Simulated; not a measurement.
**Where the states of EuAl$_{2}$Si$_{2}$ lie**

```
Eu Al Si
1.0
     4.18100    0.00000    0.00000
    -2.09050    3.62085    0.00000
     0.00000    0.00000    7.25900
Eu Al Si
1 2 2
Direct
  0.00000 0.00000 0.00000
  0.33333 0.66667 0.62980
  0.66667 0.33333 0.37020
  0.33333 0.66667 0.26170
  0.66667 0.33333 0.73830
```

The cell is a measured one (Crystallography Open Database entry 1519097); the temperature and pressure of the measurement aren't taken into account, and nothing was relaxed.

Semilocal functionals without a Hubbard term describe localised f shells poorly; where the shell is localised, the real material differs.

Other magnetic orders may lie lower; this is the state that the run reached.

Spin–orbit coupling is left out, though it moves levels of the heavy atoms by tenths of an eV or more.

The calculation used DFT, PBE, all-electron LAPW, scalar-relativistic.

The runs use a Γ-centred 8×8×4 k mesh, Fermi–Dirac smearing of 0.05 eV, basis error target 1 meV/atom, spin-polarised from start moments Eu1 7 μB, ending with a cell moment of 6.88 μB.

Q: Which of the resolved shells contributes most within 0.3 eV of the Fermi level?

A: Eu 4f, with 88 % of all states there; Si 3p follows with 4 %.

Q: Where is the centre of the filled Eu 4f states between -14 eV and the top of the filled states?

A: -0.36 eV from the Fermi level.

Q: Tabulate the density of states.

A: States per eV and cell, averaged over 0.4 eV, from -10.6 to 2.4 eV, with energies (bin centres) from the Fermi level; empty bins are left out. The partial columns, the largest 3 alone, are projections on Löwdin-orthogonalised atomic shells (those that the program's projection atoms carry: the occupied ones and, for some elements, an empty d or f shell; other empty shells have no column), summed over atoms of an element and both spins. Weights on diffuse s and p shells depend on that basis and aren't pure angular character.
| E (eV) | spin-up | spin-down | Eu 4f | Si 3p | Al 3p |
| --- | --- | --- | --- | --- | --- |
| -10.5 | 0.00 | 0.00 | 0.00 | 0.00 | 0.00 |
| -10.1 | 0.28 | 0.26 | 0.00 | 0.04 | 0.05 |
| -9.7 | 0.40 | 0.41 | 0.00 | 0.07 | 0.13 |
| -9.3 | 0.45 | 0.45 | 0.00 | 0.08 | 0.18 |
| -8.9 | 0.58 | 0.57 | 0.00 | 0.09 | 0.26 |
| -8.5 | 0.93 | 0.89 | 0.00 | 0.11 | 0.46 |
| -8.1 | 0.70 | 0.69 | 0.00 | 0.04 | 0.37 |
| -7.7 | 1.65 | 1.73 | 0.01 | 0.05 | 1.01 |
| -5.7 | 0.64 | 0.47 | 0.00 | 0.43 | 0.12 |
| -5.3 | 0.79 | 0.87 | 0.00 | 0.65 | 0.18 |
| -4.9 | 1.16 | 1.03 | 0.01 | 0.85 | 0.22 |
| -4.5 | 1.03 | 1.05 | 0.01 | 0.80 | 0.27 |
| -4.1 | 0.82 | 0.87 | 0.01 | 0.64 | 0.30 |
| -3.7 | 0.62 | 0.68 | 0.01 | 0.50 | 0.41 |
| -3.3 | 0.80 | 0.64 | 0.01 | 0.62 | 0.53 |
| -2.9 | 1.68 | 1.13 | 0.01 | 1.29 | 0.95 |
| -2.5 | 1.55 | 2.05 | 0.02 | 1.71 | 1.24 |
| -2.1 | 1.55 | 1.28 | 0.04 | 1.44 | 0.78 |
| -1.7 | 2.10 | 1.73 | 0.12 | 2.11 | 0.77 |
| -1.3 | 1.55 | 1.77 | 0.21 | 1.95 | 0.52 |
| -0.9 | 0.72 | 1.01 | 0.22 | 1.02 | 0.21 |
| -0.5 | 8.63 | 0.37 | 8.15 | 0.33 | 0.15 |
| -0.1 | 8.97 | 0.13 | 8.26 | 0.34 | 0.15 |
| 0.3 | 0.65 | 0.37 | 0.19 | 0.15 | 0.15 |
| 0.7 | 1.27 | 0.82 | 0.09 | 0.27 | 0.35 |
| 1.1 | 1.13 | 1.28 | 0.07 | 0.32 | 0.44 |
| 1.5 | 1.77 | 1.66 | 0.10 | 0.52 | 0.69 |
| 1.9 | 1.46 | 1.62 | 0.10 | 0.42 | 0.75 |
| 2.3 | 2.23 | 1.71 | 0.11 | 0.55 | 1.01 |

The run behind this (5 atoms in its input) needed 86 s of wall time on 2 threads (processor not recorded). The program was a development build.
